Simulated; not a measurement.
TaSeS:

```xyz
3
Lattice="3.4333 0.0000 0.0000 -1.7167 2.9733 0.0000 0.0000 0.0000 6.3999" Properties=species:S:1:pos:R:3 pbc="T T T"
Ta    0.0000    0.0000    0.0678
Se    1.7167    0.9911    4.7610
S     0.0000    1.9822    1.5712
```

The cell comes from a database or a generator and needn't be the stable form of this composition.

Base run:

```yaml
Program: an electronic-structure code
Functional: r2SCAN
Potentials_or_basis: all-electron LAPW, scalar-relativistic
Cutoff: 266 eV (chosen from the basis error)
Basis_error_allowed: 0.002 eV/atom
k_mesh: 9 × 9 × 4
Occupations: fermi-dirac, width 0.05 eV
Spin: no spin polarisation
```

Its results: pressure -1.8 GPa; largest force 0.485 eV/Å.

Problem. The run is repeated on the same cell with these changes: functional from r2SCAN to LDA. What comes out?

Solution. Pressure -6.8 GPa; largest force 0.622 eV/Å.

Wall times with 3 atoms in the input: LDA band structure, 29 s; r2SCAN band structure, 33 s. They ran on 2 threads of Arm Neoverse V2. The times give a sense of scale, and aren't a controlled comparison. The hosts were shared, so the times are rough. The program was a development build.
